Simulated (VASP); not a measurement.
# Ti2O (P-3m1) in VASP: a series of runs

One crystal, Ti2O, is run at these levels: PBE; tasks: single point.

Everything below comes from runs of VASP 6.6.1. Logs are shortened: lines on timing, memory, paths and dates and some standing lists are left out, and cuts for length are marked.

### 1 The crystal as given

It takes space group P-3m1 (No. 164, trigonal). The conventional cell has a = 2.919 Å, b = 2.919 Å, c = 4.713 Å, α = 90.00°, β = 90.00°, γ = 120.00°. Ti (site symmetry 3m) is surrounded by 3 O at 2.14 Å. O (site symmetry -3m) is surrounded by 6 Ti at 2.14 Å.

### 2 Single point, PBE

INCAR reads:

```
SYSTEM = Ti2O
ADDGRID = .False.
ALGO = Normal
EDIFF = 1E-6
ENCUT = 500
GGA = PE
ISIF = 2
ISMEAR = 0
LASPH = .True.
LCHARG = .False.
LREAL = .False.
LWAVE = .False.
NELM = 100
PREC = Accurate
SIGMA = 0.05
```

KPOINTS reads:

```
k-points
0
Gamma
  11 11 6
  0 0 0
```

POSCAR reads:

```
Ti2O
1.0
    2.9194000000      0.0000000000      0.0000000000
   -1.4597000000      2.5282745638      0.0000000000
    0.0000000000      0.0000000000      4.7130000000
Ti O
2 1
Direct
    0.3122740000      0.6520910000      0.7058380000
    0.6844540000      0.3305170000      0.2873400000
   -0.0178690000     -0.0046390000      0.0063140000
```

Potentials or basis: VASP PAW PBE potentials, release 64 (Ti_sv, O_h).

Launch:

```
$ cat potpaw_PBE.64/Ti_sv/POTCAR potpaw_PBE.64/O_h/POTCAR > POTCAR
$ mpirun -np 1 vasp_std > vasp.out
```

OUTCAR:

```text
SYSTEM = Ti2O
   EDIFF = 1E-6
   ENCUT = 500
   GGA = PE
   ISIF = 2
   ISMEAR = 0
   LASPH = .True.
   LREAL = .False.
   NELM = 100
   PREC = Accurate

 Found    364 irreducible k-points:

 Following reciprocal coordinates:
            Coordinates               Weight
  0.000000  0.000000  0.000000      1.000000
  0.090909  0.000000  0.000000      2.000000
  0.000000  0.090909  0.000000      2.000000
 -0.090909  0.090909  0.000000      2.000000
  0.181818  0.000000  0.000000      2.000000
  0.000000  0.181818  0.000000      2.000000
   k-points           NKPTS =    364   k-points in BZ     NKDIM =    364   number of bands    NBANDS=     19
   number of dos      NEDOS =    301   number of ions     NIONS =      3
   total plane-waves  NPLWV =  20736
   dimension x,y,z NGX =    24 NGY =   24 NGZ =   36
   dimension x,y,z NGXF=    48 NGYF=   48 NGZF=   72
   ions per type =               2   1
   NGX,Y,Z   is equivalent  to a cutoff of  13.67, 13.67, 12.70 a.u.
   NGXF,Y,Z  is equivalent  to a cutoff of  27.33, 27.33, 25.40 a.u.
 SYSTEM =  Ti2O
   PREC   = accura    normal or accurate (medium, high low for compatibility)
   ISTART =      0    job   : 0-new  1-cont  2-samecut
   ICHARG =      2    charge: 1-file 2-atom 10-const
   ISPIN  =      1    spin polarized calculation?
   LNONCOLLINEAR =      F non collinear calculations
   LSORBIT =      F    spin-orbit coupling
   LASPH  =      T    aspherical Exc in radial PAW
   ENCUT  =  500.0 eV  36.75 Ry    6.06 a.u.   5.32  5.32  8.59*2*pi/ulx,y,z
   NELM   =    100;   NELMIN=  2; NELMDL= -5     # of ELM steps
   EDIFF  = 0.1E-05   stopping-criterion for ELM
[... 12 lines left out ...]
   EMIN   =  10.00;   EMAX   =-10.00  energy-range for DOS
   EFERMI =   0.00;   METHOD = LEGACY
   ISMEAR =     0;   SIGMA  =   0.05  broadening in eV -4-tet -1-fermi 0-gaus
   EFERMI_NEDOS =   21; number of points for ismear=-14 and -15
   IALGO  =     38    algorithm
[... 12 lines left out ...]
   LRPA    =     F    only Hartree local field effects (RPA)
 non-spin polarized calculation
 Gauss-broadening in eV      SIGMA  =   0.05
  energy-cutoff  :      500.00
  volume of cell :       34.79
 maximum number of plane-waves:       905
 NGX is ok and might be reduce to    24
   NGX = 11   NGY = 11   NGZ = 17

 number of electron      29.9999997 magnetization

 Free energy of the ion-electron system (eV)
  ---------------------------------------------------
  ext. energy  EPLUGINS =         0.00000000
  ---------------------------------------------------
  free energy    TOTEN  =       -25.37363950 eV

  energy without entropy =      -25.37273306  energy(sigma->0) =      -25.37318628

 E-fermi :  10.7473     XC(G=0): -12.5073

 val. band max:       10.7293121355   @ k =  -0.0909  -0.4545   0.5000
 cond. band min:      10.7521971025   @ k =   0.3636   0.0909   0.3333
 fundamental gap:      0.0228849670
 Fermi energy:        10.7472726521

 k-point     1 :       0.0000    0.0000    0.0000
  band No.  band energies     occupation
      1     -46.5070      2.00000
      2     -46.2691      2.00000
      3     -23.2661      2.00000
      4     -22.4681      2.00000
      5     -22.4222      2.00000
      6     -22.3054      2.00000
[... 11 lines left out ...]
     18      11.3943      0.00000
     19      11.5076      0.00000

 k-point     2 :       0.0909    0.0000    0.0000
  band No.  band energies     occupation
      1     -46.4960      2.00000
      2     -46.2674      2.00000
      3     -23.2409      2.00000
      4     -22.5325      2.00000
      5     -22.4415      2.00000
      6     -22.3207      2.00000
[... 11 lines left out ...]
     18      11.4028      0.00000
     19      11.7226      0.00000

 k-point     3 :       0.0000    0.0909    0.0000
  band No.  band energies     occupation
      1     -46.4965      2.00000
      2     -46.2668      2.00000
      3     -23.2422      2.00000
      4     -22.5137      2.00000
      5     -22.4588      2.00000
      6     -22.3333      2.00000
[... 11 lines left out ...]
     18      11.5881      0.00000
     19      11.6773      0.00000

 k-point     4 :      -0.0909    0.0909    0.0000
  band No.  band energies     occupation
      1     -46.4967      2.00000
      2     -46.2665      2.00000
      3     -23.2427      2.00000
      4     -22.5059      2.00000
      5     -22.4668      2.00000
      6     -22.3368      2.00000
[... 11 lines left out ...]
     18      11.5997      0.00000
     19      11.6607      0.00000

 k-point     5 :       0.1818    0.0000    0.0000
  band No.  band energies     occupation
      1     -46.4651      2.00000
      2     -46.2637      2.00000
      3     -23.1722      2.00000
      4     -22.6745      2.00000
      5     -22.4878      2.00000
      6     -22.4303      2.00000
[... 11 lines left out ...]
     18      11.8159      0.00000
     19      12.2994      0.00000

 k-point     6 :       0.0000    0.1818    0.0000
  band No.  band energies     occupation
      1     -46.4675      2.00000
      2     -46.2611      2.00000
      3     -23.1776      2.00000
      4     -22.6521      2.00000
      5     -22.5051      2.00000
      6     -22.4440      2.00000
[... 11 lines left out ...]
     18      12.0308      0.00000
     19      12.2279      0.00000

 [... further k-points ...]
[... 5 lines left out ...]
  --------------------------------------------------------------------------------------
  -------------------------------------------------------------------------------------
  Total       -6.0349961     -6.2911145     -3.5599303      0.2099338      0.0969492     -0.0084681
  in kB     -277.9535940   -289.7496322   -163.9595806      9.6689131      4.4651850     -0.3900168
  external PRESSURE =    -243.8876023 kB  Pullay stress =       0.0000000 kB

 VOLUME and BASIS-vectors are now :
 -----------------------------------------------------------------------------
  energy-cutoff  :      500.00
  volume of cell :       34.79
      direct lattice vectors                 reciprocal lattice vectors
     2.919400000  0.000000000  0.000000000     0.342536138  0.197763331  0.000000000
    -1.459700000  2.528274564  0.000000000     0.000000000  0.395526662  0.000000000
     0.000000000  0.000000000  4.713000000     0.000000000  0.000000000  0.212179079

 POSITION                                       TOTAL-FORCE (eV/Angst)
 -----------------------------------------------------------------------------------
     -0.04020      1.64867      3.32661         0.174902      0.175811      2.790490
      1.51574      0.83564      1.35423        -0.566645     -0.066120     -2.183903
      1.41430      2.51655      0.02976         0.391744     -0.109691     -0.606587
 -----------------------------------------------------------------------------------
    total drift:                                0.000945     -0.000765     -0.000292

  FREE ENERGIE OF THE ION-ELECTRON SYSTEM (eV)
  ---------------------------------------------------
  free  energy   TOTEN  =       -25.3736394982 eV

  energy  without entropy=      -25.3727330585  energy(sigma->0) =      -25.37318628
```

It took 1.7 min on 1 thread of Intel Xeon Platinum 8559C (Emerald Rapids), shared host; peak memory 0.31 GiB.

The run converged, but a check on its numbers failed (symmetry, net force, bounds or a known fault of this set-up), so they aren't taken as properties of the crystal.

Caveat: the cutoff lies under the usual one of these potentials, so the numbers hold a large basis-set error; semilocal functionals often make such compounds metallic where correlation or magnetic order opens a gap, which also shifts bond lengths.

### 3 Single point, PBE

Changes to INCAR since step 2:

```diff
@@ -4,3 +4,3 @@
 EDIFF = 1E-6
-ENCUT = 500
+ENCUT = 800
 GGA = PE
```

KPOINTS reads:

```
k-points
0
Gamma
  9 9 5
  0 0 0
```

POSCAR reads:

```
Ti2O
1.0
    2.9194000000      0.0000000000      0.0000000000
   -1.4597000000      2.5282745638      0.0000000000
    0.0000000000      0.0000000000      4.7130000000
Ti O
2 1
Direct
    0.3333333333      0.6666666667      0.7212600000
    0.6666666667      0.3333333333      0.2787400000
    0.0000000000      0.0000000000      0.0000000000
```

Potentials or basis: VASP PAW PBE potentials, release 64 (Ti_sv, O_h).

Launch:

```
$ cat potpaw_PBE.64/Ti_sv/POTCAR potpaw_PBE.64/O_h/POTCAR > POTCAR
$ mpirun -np 1 vasp_std > vasp.out
```

OUTCAR:

```text
SYSTEM = Ti2O
   EDIFF = 1E-6
   ENCUT = 800
   GGA = PE
   ISIF = 2
   ISMEAR = 0
   LASPH = .True.
   LREAL = .False.
   NELM = 100
   PREC = Accurate

 Found     50 irreducible k-points:

 Following reciprocal coordinates:
            Coordinates               Weight
  0.000000  0.000000  0.000000      1.000000
  0.111111  0.000000  0.000000      6.000000
  0.222222 -0.000000  0.000000      6.000000
  0.333333  0.000000  0.000000      6.000000
  0.444444 -0.000000  0.000000      6.000000
  0.111111  0.111111  0.000000      6.000000
   k-points           NKPTS =     50   k-points in BZ     NKDIM =     50   number of bands    NBANDS=     19
   number of dos      NEDOS =    301   number of ions     NIONS =      3
   total plane-waves  NPLWV =  37632
   dimension x,y,z NGX =    28 NGY =   28 NGZ =   48
   dimension x,y,z NGXF=    56 NGYF=   56 NGZF=   96
   ions per type =               2   1
   NGX,Y,Z   is equivalent  to a cutoff of  15.94, 15.94, 16.93 a.u.
   NGXF,Y,Z  is equivalent  to a cutoff of  31.89, 31.89, 33.86 a.u.
 SYSTEM =  Ti2O
   PREC   = accura    normal or accurate (medium, high low for compatibility)
   ISTART =      0    job   : 0-new  1-cont  2-samecut
   ICHARG =      2    charge: 1-file 2-atom 10-const
   ISPIN  =      1    spin polarized calculation?
   LNONCOLLINEAR =      F non collinear calculations
[... 50 lines left out ...]
  free energy    TOTEN  =       -25.93496022 eV

  energy without entropy =      -25.93421489  energy(sigma->0) =      -25.93458755

 E-fermi :  10.6714     XC(G=0): -12.5221

 val. band max:       10.6335833850   @ k =   0.3333   0.1111   0.4000
 cond. band min:      10.7331881408   @ k =   0.4444   0.1111   0.4000
 fundamental gap:      0.0996047557
 Fermi energy:        10.6713734699

 k-point     1 :       0.0000    0.0000    0.0000
  band No.  band energies     occupation
      1     -46.5058      2.00000
      2     -46.3253      2.00000
      3     -23.2325      2.00000
      4     -22.4581      2.00000
      5     -22.4581      2.00000
      6     -22.3467      2.00000
[... 109 lines left out ...]
      6     -22.4625      2.00000
[... 11 lines left out ...]
     18      11.9495      0.00000
     19      12.2544      0.00000

 [... further k-points ...]
[... 5 lines left out ...]
  --------------------------------------------------------------------------------------
  -------------------------------------------------------------------------------------
  Total        1.8554405      1.8554405      3.0607685      0.0000000      0.0000000      0.0000000
  in kB       85.4559566     85.4559565    140.9697038      0.0000000      0.0000000      0.0000000
  external PRESSURE =     103.9605390 kB  Pullay stress =       0.0000000 kB

 VOLUME and BASIS-vectors are now :
 -----------------------------------------------------------------------------
  energy-cutoff  :      800.00
  volume of cell :       34.79
      direct lattice vectors                 reciprocal lattice vectors
     2.919400000  0.000000000  0.000000000     0.342536138  0.197763331  0.000000000
    -1.459700000  2.528274564  0.000000000     0.000000000  0.395526662  0.000000000
     0.000000000  0.000000000  4.713000000     0.000000000  0.000000000  0.212179079

 POSITION                                       TOTAL-FORCE (eV/Angst)
 -----------------------------------------------------------------------------------
     -0.00000      1.68552      3.39930         0.000000     -0.000000      1.092612
      1.45970      0.84276      1.31370        -0.000000      0.000000     -1.092612
      0.00000      0.00000      0.00000         0.000000      0.000000      0.000000
 -----------------------------------------------------------------------------------
    total drift:                                0.000000     -0.000000     -0.000000

  FREE ENERGIE OF THE ION-ELECTRON SYSTEM (eV)
  ---------------------------------------------------
  free  energy   TOTEN  =       -25.9349602181 eV

  energy  without entropy=      -25.9342148886  energy(sigma->0) =      -25.93458755
```

OSZICAR:

```text
N       E                     dE             d eps       ncg     rms          rms(c)
DAV:   1     0.404729448960E+03    0.40473E+03   -0.20495E+04  1900   0.268E+03
DAV:   2     0.402297997217E+02   -0.36450E+03   -0.35641E+03  1909   0.620E+02
DAV:   3    -0.262863802223E+02   -0.66516E+02   -0.64592E+02  3451   0.190E+02
DAV:   4    -0.297750318795E+02   -0.34887E+01   -0.34724E+01  2378   0.505E+01
DAV:   5    -0.299878945787E+02   -0.21286E+00   -0.21258E+00  3130   0.976E+00    0.177E+01
DAV:   6    -0.261140428683E+02    0.38739E+01   -0.23738E+01  2485   0.503E+01    0.625E+00
DAV:   7    -0.259317048414E+02    0.18234E+00   -0.24090E+00  2941   0.123E+01    0.316E+00
DAV:   8    -0.259279367375E+02    0.37681E-02   -0.18590E-01  2643   0.443E+00    0.114E+00
DAV:   9    -0.259336901073E+02   -0.57534E-02   -0.44855E-02  3026   0.217E+00    0.387E-01
DAV:  10    -0.259349761186E+02   -0.12860E-02   -0.84930E-03  2711   0.877E-01    0.799E-02
DAV:  11    -0.259349761620E+02   -0.43408E-07   -0.74707E-04  2746   0.414E-01    0.400E-02
DAV:  12    -0.259349644843E+02    0.11678E-04   -0.15131E-04  2561   0.146E-01    0.114E-02
DAV:  13    -0.259349607964E+02    0.36878E-05   -0.10905E-05  2974   0.464E-02    0.482E-03
DAV:  14    -0.259349602181E+02    0.57835E-06   -0.17773E-06  1740   0.143E-02
   1 F= -.25934960E+02 E0= -.25934588E+02  d E =-.745329E-03
```

stdout:

```text
POSCAR found type information on POSCAR TiO
 POSCAR found :  2 types and       3 ions
 scaLAPACK will be used
 LDA part: xc-table for (Slater+PW92), standard interpolation
 POSCAR, INCAR and KPOINTS ok, starting setup
 FFT: planning ... GRIDC
 FFT: planning ... GRID_SOFT
 FFT: planning ... GRID
 WAVECAR not read
 entering main loop
```

Run time: 29 s. Hardware: 1 thread of Intel Xeon Platinum 8559C (Emerald Rapids), shared host; peak memory 0.21 GiB.

The run converged, but some of its settings lie outside the range that counts as converged, so its numbers aren't taken as properties of the crystal.

What came out:

```yaml
Free_energy: -25.9350 eV
Largest_force: 1.093 eV/Å
Band_gap_on_the_k_mesh: none (metal or under the smearing width)
```

Caveat: the cutoff is under 1.25 times the usual one of these potentials, so pressure, stress and relaxed cells hold a basis-set (Pulay) error; semilocal functionals often make such compounds metallic where correlation or magnetic order opens a gap, which also shifts bond lengths; forces of over 1 eV/Å show positions far from the minimum, so gaps and moduli don't describe the material at rest.

(Part 1 of 3 ends here.)
